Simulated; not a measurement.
Computed with an electronic-structure code, DFT PBE, scalar-relativistic, plane waves, PAW. Settings: cutoff 420 eV, Γ-centred meshes no coarser than 0.19 Å⁻¹ for metals and 0.3 Å⁻¹ for insulators (2π included), Gaussian smearing.

All energies are static (0 K, no zero-point motion). Only the structures computed here compete, so a lower one can exist. For metals, differences of a few meV/atom aren't resolved. Spin–orbit coupling is left out. No run is spin-polarised.

(1) Which of these relaxed structures of Ca2Bi is the lowest in energy?
A. Space group I4/mmm (No. 139), tetragonal, a = 4.863 Å, c = 17.031 Å. Around Ca on Wyckoff site c (2 atoms of the primitive cell) lie 4 Bi at 3.36 Å, 4 Ca at 3.44 Å and 4 Ca at 3.83 Å; Ca on Wyckoff site e (2 atoms of the primitive cell) has 1 Bi at 3.23 Å, 4 Bi at 3.50 Å and 4 Ca at 3.83 Å; around Bi lie 9 Ca at 3.23–3.50 Å.
B. Space group Fm-3m (No. 225), cubic, a = 7.570 Å. Around Ca lie 4 Bi at 3.28 Å and 6 Ca at 3.78 Å; around Bi lie 8 Ca at 3.28 Å.
C. Space group P3_221 (No. 154), trigonal, a = 7.450 Å, c = 6.873 Å. Around Ca lie 3 Bi at 3.22–3.32 Å and 1 Ca at 3.68 Å (next Ca at 3.77 Å); Bi has 6 Ca at 3.22–3.32 Å.

Answers

(1) A. The I4/mmm (No. 139) one; the nearest of the others lies 122 meV/atom higher.

Cost: 5 of the runs behind this (PBE cell relaxation) needed 10 s to 3 min of wall time each (median 36 s), on 1 to 4 threads of various Arm Neoverse and Intel Xeon processors (where recorded). Launch command of the longest: `dft run input.yaml --threads 1 --pin off --max-ram 2560MiB --backend cpu --events-out ev --progress --plain --runs-dir out`. Some hosts were shared, and the program was a development build.
